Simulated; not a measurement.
TiO:

```
Ti O
1.0
     3.03100    0.00000    0.00000
    -1.51550    2.62492    0.00000
     0.00000    0.00000    3.23770
Ti O
1 1
Direct
  0.66667 0.33333 0.00000
  0.00000 0.00000 0.50000
```

- Program: an electronic-structure code
- Task: relaxation of cell and atoms
- Functional: HSE06
- Potentials or basis: built-in PAW
- Cutoff: 420 eV (not typed: the program's choice for these potentials)
- k mesh: 5 × 5 × 4
- Occupations: fermi-dirac, width 0.05 eV
- Spin: no spin polarisation

At the start: volume 12.88 Å³/atom.

Task: Where does the relaxation end?

Result: It ends after 10 steps and the volume is 9.45 Å³/atom (-26.6 %); space group P-6m2 (No. 187, to 0.05 Å).

The path:
```csv
step,energy change (eV),largest force (eV/Å),volume (Å³)
1,0.0000,0.0000,25.76
2,-0.6927,0.0000,23.05
3,-1.1485,0.0000,20.56
4,-1.2547,0.0000,18.57
5,-1.2629,0.0000,18.96
6,-1.2635,0.0000,18.96
7,-1.2636,0.0000,18.93
8,-1.2580,0.0000,18.93
9,-1.2581,0.0000,18.90
10,-1.2580,0.0000,18.90
```

Final structure:
```yaml
crystal:
  lattice:
    - [2.78973, 0.00000, 0.00000]
    - [-1.39486, 2.41597, 0.00000]
    - [0.00000, 0.00000, 2.80464]
  atoms:
    - { symbol: Ti, position: [0.66667, 0.33333, 0.00000] }
    - { symbol: O, position: [0.00000, 0.00000, 0.50000] }
```

Caveat: the k mesh is coarse (spacing up to 0.49 Å⁻¹), so the values aren't converged, least of all with exact exchange; the volume moved by over 15 %; the plane-wave basis is chosen anew once the cell has moved, so the energies of steps on either side of that aren't comparable; the pressure holds a Pulay correction of +0.5 GPa for the finite cutoff; the volume moved by -27 % from the deposited cell, more than functionals usually miss; the PAW data sets come from PBE, with cores solved anew for the run's functional, which leaves a small shift of forces and pressure.

Cost: the HSE06 cell relaxation behind this (2 atoms in its input) took 65 s of wall time on one NVIDIA H100 GPU, with 2 threads of AMD EPYC 7R13 (Zen 3). The host was shared, and the program was a development build.
